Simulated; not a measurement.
# NiGe (Pnma): a series of runs, part 2 of 2

The steps go on from the part before.

### 3 Band structure, PBEsol, non-collinear spin, ferromagnetic start, spin-orbit coupling

Contents of input.yaml:

```yaml
crystal:
  lattice:
    - [5.381, 0.0, 0.0]
    - [0.0, 3.428, 0.0]
    - [0.0, 0.0, 5.811]
  atoms:
    - { symbol: Ge, position: [0.312, 0.75, 0.917] }
    - { symbol: Ge, position: [0.688, 0.25, 0.083] }
    - { symbol: Ge, position: [0.188, 0.25, 0.417] }
    - { symbol: Ge, position: [0.812, 0.75, 0.583] }
    - { symbol: Ni, position: [0.495, 0.75, 0.31], spin: 0.999, spin_axis: [0.577, 0.577, 0.577] }
    - { symbol: Ni, position: [0.505, 0.25, 0.69], spin: 0.999, spin_axis: [0.577, 0.577, 0.577] }
    - { symbol: Ni, position: [0.005, 0.25, 0.81], spin: 0.999, spin_axis: [0.577, 0.577, 0.577] }
    - { symbol: Ni, position: [0.995, 0.75, 0.19], spin: 0.999, spin_axis: [0.577, 0.577, 0.577] }
hamiltonian:
  xc: pbesol
  pseudopotentials: { kind: paw_fr }
magnetization:
  noncollinear: true
  spin_orbit: true
kpoints:
  mp_grid: { grid: [5, 8, 5] }
  band_path:
    path:
      - [[0.0, 0.0, 0.0], [0.0, -0.5, 0.0], [-0.5, -0.5, 0.0], [-0.5, 0.0, 0.0], [0.0, 0.0, 0.0], [0.0, 0.0, -0.5], [0.0, -0.5, -0.5], [-0.5, -0.5, -0.5], [-0.5, 0.0, -0.5], [0.0, 0.0, -0.5]]
      - [[-0.5, 0.0, 0.0], [-0.5, 0.0, -0.5]]
      - [[0.0, -0.5, -0.5], [0.0, -0.5, 0.0]]
      - [[-0.5, -0.5, 0.0], [-0.5, -0.5, -0.5]]
    npoints: 10
scf:
  occupations: { method: fermi_dirac, width: 0.05 }
  n_extra_bands: 20
output:
  forces: true
  stress: true
  eigenvalues: true
  fatbands: false
  write_density: true
  write_potential: true
  elf: true
  volumetric_format: npy
```

Potentials or basis: built-in PAW.

Launch:

```bash
> dft run input.yaml --threads 4 --pin off --max-ram 11264MiB --backend cpu --events-out ev --progress --plain --runs-dir out
```

The program printed:

```text
Warning: output.stress: scf.convergence.dr2_threshold = 1e-7 eV (the SCF's general default) is looser than the 8e-10 eV advised for a printed stress (1e-10 eV for each atom of the cell: 8). What an SCF threshold leaves in a stress goes as its square root, and in the free energy as the threshold itself, and one threshold admits the most on a small cell: of the crystals measured, under no hybrid functional and no lock of the moments, on runs that ended without the residual-converged pass, on stresses that held no estimate of that error, the worst erred by over 100 MPa in a component at 1e-7 eV an atom and by under 5 at 1e-10. Set scf.convergence.dr2_threshold to 8e-10 eV or tighter. The threshold is an SCF's pass mark: one that does not reach it within its budget of iterations ends unconverged, or closes short of it on a stop that the run arms, and scf.convergence.dr2_threshold's page says what that costs each kind of run
Warning: RAYON_NUM_THREADS=4 ignored (pool sized by the plan → 4); use --threads N
[... 101 lines left out ...]
  k-point 2: bands = ["-87.8753", "-87.8753", "-87.8748", "-87.8748", "-87.8720", "-87.8720", "-87.8715", "-87.8715", "-49.9256", "-49.9256", "-49.9238", "-49.9238", "-49.9141", "-49.9141", "-49.9121", "-49.9121", "-47.7520", "-47.7520", "-47.7500", "-47.7500", "-47.7361", "-47.7361", "-47.7328", "-47.7328", "-47.7078", "-47.7078", "-47.7056", "-47.7056", "-47.6976", "-47.6976", "-47.6964", "-47.6964", "-9.5973", "-9.5973", "-9.5968", "-9.5968", "-9.5808", "-9.5808", "-9.5794", "-9.5794", "-9.5647", "-9.5647", "-9.5633", "-9.5633", "-9.5580", "-9.5580", "-9.5569", "-9.5569", "-9.0280", "-9.0280", "-9.0258", "-9.0258", "-9.0122", "-9.0122", "-9.0104", "-9.0104", "-8.9924", "-8.9924", "-8.9895", "-8.9895", "-8.9756", "-8.9756", "-8.9740", "-8.9740", "-8.9700", "-8.9700", "-8.9667", "-8.9667", "-8.9662", "-8.9662", "-8.9624", "-8.9624", "3.0108", "3.0108", "3.8037", "3.8037", "7.1354", "7.1354", "7.3183", "7.3183", "9.0609", "9.0609", "9.8312", "9.8312", "11.1590", "11.1590", "11.6054", "11.6054", "11.9305", "11.9305", "12.0307", "12.0307", "12.0642", "12.0642", "12.2447", "12.2447", "12.4721", "12.4721", "12.6844", "12.6844", "12.7148", "12.7148", "12.7631", "12.7631", "12.9247", "12.9247", "13.0370", "13.0370", "13.1645", "13.1645", "13.2288", "13.2288", "13.4406", "13.4406", "13.5498", "13.5498", "13.5992", "13.5992", "13.6891", "13.6891", "13.8961", "13.8961", "14.1018", "14.1018", "14.7590", "14.7590", "15.6820", "15.6820", "16.0581", "16.0581", "17.1703", "17.1703", "17.4134", "17.4134", "18.5484", "18.5484", "19.1748", "19.1748", "19.9988", "19.9988", "20.9161", "20.9161", "21.1678", "21.1678", "21.7748", "21.7748", "21.9295", "21.9295"]
  k-point 100: bands = ["-87.8748", "-87.8748", "-87.8742", "-87.8741", "-87.8726", "-87.8726", "-87.8720", "-87.8720", "-49.9238", "-49.9238", "-49.9217", "-49.9217", "-49.9163", "-49.9163", "-49.9141", "-49.9141", "-47.7483", "-47.7483", "-47.7454", "-47.7454", "-47.7394", "-47.7394", "-47.7356", "-47.7356", "-47.7076", "-47.7076", "-47.7058", "-47.7058", "-47.6992", "-47.6992", "-47.6981", "-47.6981", "-9.5965", "-9.5965", "-9.5954", "-9.5954", "-9.5815", "-9.5815", "-9.5797", "-9.5797", "-9.5626", "-9.5626", "-9.5613", "-9.5613", "-9.5590", "-9.5590", "-9.5579", "-9.5579", "-9.0273", "-9.0273", "-9.0250", "-9.0250", "-9.0125", "-9.0125", "-9.0098", "-9.0098", "-8.9905", "-8.9905", "-8.9882", "-8.9882", "-8.9780", "-8.9780", "-8.9739", "-8.9739", "-8.9713", "-8.9713", "-8.9686", "-8.9686", "-8.9629", "-8.9629", "-8.9602", "-8.9602", "3.4649", "3.4649", "4.3023", "4.3023", "6.1197", "6.1197", "6.6581", "6.6581", "9.7947", "9.7947", "10.2283", "10.2283", "11.3029", "11.3029", "11.7367", "11.7367", "11.8749", "11.8749", "11.9468", "11.9468", "12.1503", "12.1503", "12.2304", "12.2304", "12.3701", "12.3701", "12.4662", "12.4662", "12.6850", "12.6850", "12.8133", "12.8133", "12.9872", "12.9872", "13.0817", "13.0817", "13.1300", "13.1300", "13.1757", "13.1757", "13.3700", "13.3701", "13.4007", "13.4007", "13.6504", "13.6504", "13.7318", "13.7318", "13.8861", "13.8861", "13.9897", "13.9897", "15.4111", "15.4111", "15.4898", "15.4898", "16.2790", "16.2790", "16.9634", "16.9634", "17.6617", "17.6617", "17.7873", "17.7873", "19.0855", "19.0855", "19.4317", "19.4317", "19.5564", "19.5565", "20.0945", "20.0945", "21.6897", "21.6897", "22.5482", "22.5482"]
```

rho_z.tsv:

```text
# z_ang	rho[e/angstrom^3]	m_x[e/angstrom^3]	m_y[e/angstrom^3]	m_z[e/angstrom^3]	m_norm[e/angstrom^3]
# format = dft-planar-average/11
# lattice	5.381000000	0.000000000	0.000000000
# lattice	0.000000000	3.428000000	0.000000000
# lattice	0.000000000	0.000000000	5.811000000
# sites	8
# site	32	1.678872000	2.571000000	5.328687000
# site	32	3.702128000	0.857000000	0.482313000
# site	32	1.011628000	0.857000000	2.423187000
# site	32	4.369372000	2.571000000	3.387813000
# site	28	2.663595000	2.571000000	1.801410000
# site	28	2.717405000	0.857000000	4.009590000
# site	28	0.026905000	0.857000000	4.706910000
# site	28	5.354095000	2.571000000	1.104090000
0.000000	5.015599e-1	4.954320e-8	4.879010e-8	4.947742e-8	2.547947e-7
0.145275	6.143660e-1	6.144746e-8	6.065951e-8	6.123266e-8	2.413757e-7
0.290550	9.214881e-1	8.670928e-8	8.577426e-8	8.621923e-8	2.360363e-7
0.435825	1.223382e0	1.040365e-7	1.030321e-7	1.033204e-7	2.657258e-7
0.581100	1.266398e0	9.495753e-8	9.420160e-8	9.452005e-8	3.180378e-7
0.726375	1.186293e0	4.870525e-8	4.832212e-8	4.858885e-8	4.244742e-7
[... 32 lines left out ...]
5.520450	9.214881e-1	8.670928e-8	8.577426e-8	8.621923e-8	2.360363e-7
5.665725	6.143660e-1	6.144746e-8	6.065951e-8	6.123266e-8	2.413757e-7
```

It took 9.6 min on 4 threads of Arm Neoverse V2, shared host; peak memory 3.5 GiB.

What came out:

| Item | Value |
| --- | --- |
| Free energy | -40238.3960 eV |
| Pressure | -3.2 GPa |
| Largest force | 0.179 eV/Å |
| Band gap on the k mesh | none (metal or under the smearing width) |
| Net moment | 0.00 μB per cell |
| Absolute moment | 0.00 μB per cell |

Forces on the atoms (eV/Å):
```
Ge  -0.112  0.000 -0.141
Ge   0.112  0.000  0.141
Ge   0.112  0.000 -0.141
Ge  -0.112  0.000  0.141
Ni  -0.051  0.000  0.003
Ni   0.051  0.000 -0.003
Ni   0.051  0.000  0.003
Ni  -0.051  0.000 -0.003
```

Stress tensor (GPa, compression positive):
```
-4.22  0.00  0.00
 0.00 -2.64  0.00
 0.00  0.00 -2.85
```

Levels at the corners of the path, in eV from the Fermi level:
| point | band 126 | band 127 | band 128 | band 129 | band 130 | band 131 |
| --- | --- | --- | --- | --- | --- | --- |
| Γ | -0.92 | -0.78 | -0.78 | 0.57 | 0.57 | 0.70 |
| X | -1.27 | -1.27 | -1.27 | -0.57 | -0.57 | -0.57 |
| S | -1.41 | -1.41 | -1.41 | 0.27 | 0.27 | 0.27 |
| Y | 0.63 | 0.63 | 0.63 | 1.53 | 1.53 | 1.53 |
| Γ | -0.92 | -0.78 | -0.78 | 0.57 | 0.57 | 0.70 |
| Z | -0.29 | -0.29 | -0.29 | 1.20 | 1.20 | 1.20 |
| U | -1.53 | -1.53 | -1.53 | 0.30 | 0.30 | 0.30 |
| R | -1.57 | -1.57 | -1.57 | 2.37 | 2.37 | 2.37 |
| T | 0.58 | 0.58 | 0.58 | 2.43 | 2.43 | 2.43 |
| Z | -0.29 | -0.29 | -0.29 | 1.20 | 1.20 | 1.20 |
| Y | 0.63 | 0.63 | 0.63 | 1.53 | 1.53 | 1.53 |
| T | 0.58 | 0.58 | 0.58 | 2.43 | 2.43 | 2.43 |
| U | -1.53 | -1.53 | -1.53 | 0.30 | 0.30 | 0.30 |
| X | -1.27 | -1.27 | -1.27 | -0.57 | -0.57 | -0.57 |
| S | -1.41 | -1.41 | -1.41 | 0.27 | 0.27 | 0.27 |
| R | -1.57 | -1.57 | -1.57 | 2.37 | 2.37 | 2.37 |

Moments on the atoms (μB; x, y, z):
```
Ge  0.00 0.00 0.00
Ge  0.00 0.00 0.00
Ge  0.00 0.00 0.00
Ge  0.00 0.00 0.00
Ni  0.00 0.00 0.00
Ni  0.00 0.00 0.00
Ni  0.00 0.00 0.00
Ni  0.00 0.00 0.00
```

Caveat: the PAW data sets come from PBE, with cores solved anew for the run's functional, which leaves a small shift of forces and pressure; the starting moments weren't kept; the thresholds are loose for stress.
